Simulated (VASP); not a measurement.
Here is a VASP 6.6.1 calculation.

INCAR

```
  PREC = Accurate
  ENCUT = 520
  EDIFF = 1E-6
  ISMEAR = 0
  SIGMA = 0.15
  LREAL = F
  LASPH = T
  NELM = 80
  ALGO = Normal
  ISIF = 2
  LWAVE = F
  LCHARG = F
  GGA = PE
  NBANDS = 18
```

Contents of KPOINTS:

```
regular mesh
0
Gamma
  12 12 12
```

POSCAR

```
BaZn
1.0
    4.0785133400      0.0000000000      0.0000000000
    0.0000000000      4.0785133400      0.0000000000
    0.0000000000      0.0000000000      4.0785133400
Ba Zn
1 1
Direct
    0.0000000000      0.0000000000      0.0000000000
    0.5000000000      0.5000000000      0.5000000000
```

Potentials or basis: VASP PAW PBE potentials, release 64 (Ba_sv, Zn).

Run with:

```console
$ cat potpaw_PBE.64/Ba_sv/POTCAR potpaw_PBE.64/Zn/POTCAR > POTCAR
$ mpirun -np 1 vasp_std > vasp.out
```

Task: What does it give for the band gap on the k mesh?

Result: None (metal or under the smearing width).

Task: Predict the pressure.

Result: 0.6 GPa.

Spin-orbit coupling is left out, which matters for the levels of Ba.

The PBE single point behind this (2 atoms in its input) needed 80 s (wall time) on one MPI rank of AMD EPYC 7R43 (Zen 3). The host was shared, so the time is rough.
